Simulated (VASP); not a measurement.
Input of a VASP 6.6.1 run:

File INCAR:

```
SYSTEM = MnS
PREC = Accurate
ENCUT = 600
EDIFF = 1E-6
ISMEAR = 0
SIGMA = 0.05
LREAL = .False.
LASPH = .True.
NELM = 100
ALGO = Fast
ISIF = 4
LWAVE = .False.
LCHARG = .False.
GGA = PE
IBRION = 2
NSW = 60
EDIFFG = -0.01
```

File KPOINTS:

```
Automatic mesh
0
Gamma
  12 12 6
  0 0 0
```

POSCAR

```
MnS
1.0
    3.5026376620      0.0000000000      0.0000000000
   -1.7513188310      3.0333731956      0.0000000000
    0.0000000000      0.0000000000      6.0721278251
Mn S
2 2
Direct
    0.3333333333      0.6666666667      0.0098675992
    0.6666666667      0.3333333333      0.5098675992
    0.3333333333      0.6666666667      0.3751324008
    0.6666666667      0.3333333333      0.8751324008
```

Potentials or basis: VASP PAW PBE potentials, release 64 (Mn_pv, S).

Launch:

```bash
$ cat potpaw_PBE.64/Mn_pv/POTCAR potpaw_PBE.64/S/POTCAR > POTCAR
$ mpirun -np 1 vasp_std > vasp.out
```

Question: What does it give for the band gap on the k mesh?

Answer: None (metal or under the smearing width).

Forces on the atoms (eV/Å):
```
Mn   0.000  0.000  0.007
Mn   0.000  0.000  0.007
S    0.000  0.000 -0.007
S    0.000  0.000 -0.007
```

Caveat: the run has no spin polarisation; semilocal functionals often make such compounds metallic where correlation or magnetic order opens a gap, which also shifts bond lengths. Spin polarisation is off, so any magnetic state and its effect on volume and gap are missing.

Time and hardware: the PBE cell relaxation behind this (4 atoms in its input) took 3.7 min on one MPI rank of Intel Xeon 6975P-C (Granite Rapids). The host was shared with other jobs, which can slow a run.
